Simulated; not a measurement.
Crystal: EuCd.

```
Eu Cd
1.0
     3.91685    0.00000    0.00000
     0.00000    3.91685    0.00000
     0.00000    0.00000    3.91685
Eu Cd
1 1
Cartesian
  1.9584 1.9584 1.9584
  0.0000 0.0000 0.0000
```

The cell comes from a database or a generator and needn't be the stable form of this composition.

Base run:

| Item | Value |
| --- | --- |
| Program | unnamed code |
| Functional | PBE |
| Potentials or basis | built-in PAW |
| Cutoff | 420 eV (not typed: the program's choice for these potentials) |
| k mesh | 6 × 6 × 6 |
| Occupations | fermi-dirac, width 0.05 eV |
| Spin | collinear spin, ferromagnetic start |
| Starting moments | [3.5, 0.0] μB |
| Fixed moment | 3.5 μB |

Its results: pressure 1.4 GPa; site moments Eu +5.33; Cd -0.53 μB.

Question: The run is repeated on the same cell with these changes: fixed moment from 3.5 μB to 10.5 μB; moments at the start from [3.5, 0.0] to [10.5, 0.0]. What comes out?

Answer: Pressure 4.8 GPa; site moments Eu +7.65; Cd +1.03 μB.

Caveats: the total moment is fixed, so each spin has its own Fermi level; the thresholds are loose for stress.

Timing: of two timed runs behind this (PBE single point; inputs of 2 atoms), the shorter took 4.2 s of wall time and the longer 5.2 s, on 2 threads of Arm Neoverse V2. The hosts were shared, so the times are rough. The program was a development build.
